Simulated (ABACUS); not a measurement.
## SiC (Moissanite 3C) in ABACUS: the effect of exact exchange share

SiC (Moissanite 3C):

```
CELL_PARAMETERS angstrom
0.00000 2.17900 2.17900
2.17900 0.00000 2.17900
2.17900 2.17900 0.00000
ATOMIC_POSITIONS crystal
Si 0.00000 0.00000 0.00000
C 0.75000 0.75000 0.75000
```

Alike in all runs:

| Item | Value |
| --- | --- |
| Program | ABACUS 3.10.1 |
| Task | single point |
| Potentials or basis | SG15 ONCV 1.2 PBE |
| Cutoff | 1361 eV |
| Density cutoff | 5442 eV |
| Basis | DZP LCAO (the cutoffs set its grid) |
| k mesh | 4 × 4 × 4 |
| Occupations | fermi-dirac, width 0.05 eV |
| Spin | no spin polarisation |

```csv
exact exchange share,functional,gap on the mesh (eV)
0,PBE,1.34
0.1,PBE0-type (share 0.1),?
0.25,PBE0-type (share 0.25),2.98
0.4,PBE0-type (share 0.4),3.99
```

What does the run with exact exchange share 0.1 give?

gap on the mesh 1.99 eV.

Worked out: A straight line through the other rows of the gap on the mesh, of slope 6.62 eV per unit of exact exchange share, gives 2.00 eV, against the run's 1.99.

Caveats: all runs use coarse meshes; the atomic orbitals were generated for these runs and aren't a published set; the basis of atomic orbitals isn't converged, which shifts pressures, moduli and gaps; gaps of hybrids in this basis differ from plane-wave ones by up to 0.1 eV (some runs).

A k mesh can miss the band edges.

Wall time of the runs with 2 atoms in the input: PBE single point, 1.2 s on 8 MPI ranks; PBE0-type single point (3 runs), 33 to 45 s each on 8 threads. They ran on AMD EPYC 9R45 (Zen 5). Launch command of the longest: `OMP_NUM_THREADS=8 abacus > log`. Each time covers all that its run computed. The hosts were shared, so the times are rough.
